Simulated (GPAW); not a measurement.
Runs of GPAW 26.7.0 on SnSe. Symmetry: Fm-3m, No. 225, cubic system. Conventional cell: a = 6.020 Å, b = 6.020 Å, c = 6.020 Å, α = 90.00°, β = 90.00°, γ = 90.00°. Sn (site symmetry m-3m) is surrounded by 6 Se at 3.01 Å. Se (site symmetry m-3m) is surrounded by 6 Sn at 3.01 Å. Measurements of this composition are mostly on another form, of space group No. 62.

```tsv
task	level	potentials or basis	cell	k mesh	cutoff (eV)	maxiter	optimizer	fmax	max steps	convergence	gap on the mesh (eV)	pressure (GPa)	relaxed volume (Å³/atom)
relaxation of cell and atoms	PBEsol+D3(BJ)	PAW data sets generated in the run's folder for this functional, pw	relaxed	8 × 8 × 8	600	150	BFGS	0.02 eV/Å	100	density=1e-05 forces=0.0001	0.73	0.0	25.23
single point	PBEsol	PAW data sets generated in the run's folder for this functional, pw	as given	6 × 6 × 6	500	80	-	-	-	-	(b)	-2.7	-
band structure	LDA	the program's PAW data sets (release 1.2.1) made for this functional, pw	as given	8 × 8 × 8	600	150	-	-	-	-	-	-3.5	-
relaxation of cell and atoms	BLYP	PAW data sets generated in the run's folder for this functional, pw	relaxed	8 × 8 × 8	600	150	LBFGS	0.05 eV/Å	60	density=1e-05 forces=0.0001	0.05	0.0	29.95
relaxation of cell and atoms	LDA	the program's PAW data sets (release 1.2.1) made for this functional, pw	relaxed	8 × 8 × 8	600	150	BFGS	0.02 eV/Å	60	density=1e-05 forces=0.0001	(a)	0.0	25.51
```

Alike in all rows: no spin polarisation; smearing fermi-dirac 0.05 eV.

Task: Estimate the missing entries.

Result: (a) 0.77; (b) 0.66.

Caveats: spin-orbit coupling is left out, which moves the levels of the heavy elements (some runs); the real-space grid changes only in steps as the cell moves (some runs); the cutoff is short for stress and forces, so pressures can be off by a GPa or more (some runs).

A k mesh can miss the band edges, and the runs leave out spin-orbit coupling on Se, Sn.

Not every run made on this cell is shown here.

Wall times with 2 atoms in the input: PBEsol single point, 14 s; BLYP cell relaxation, 52 s; LDA band structure, 60 s; LDA cell relaxation, 68 s; PBEsol+D3(BJ) cell relaxation, 71 s. They ran on one thread of Arm Neoverse V1 or Arm Neoverse V2. This isn't a like-for-like benchmark. The hosts were shared, so the times are rough.
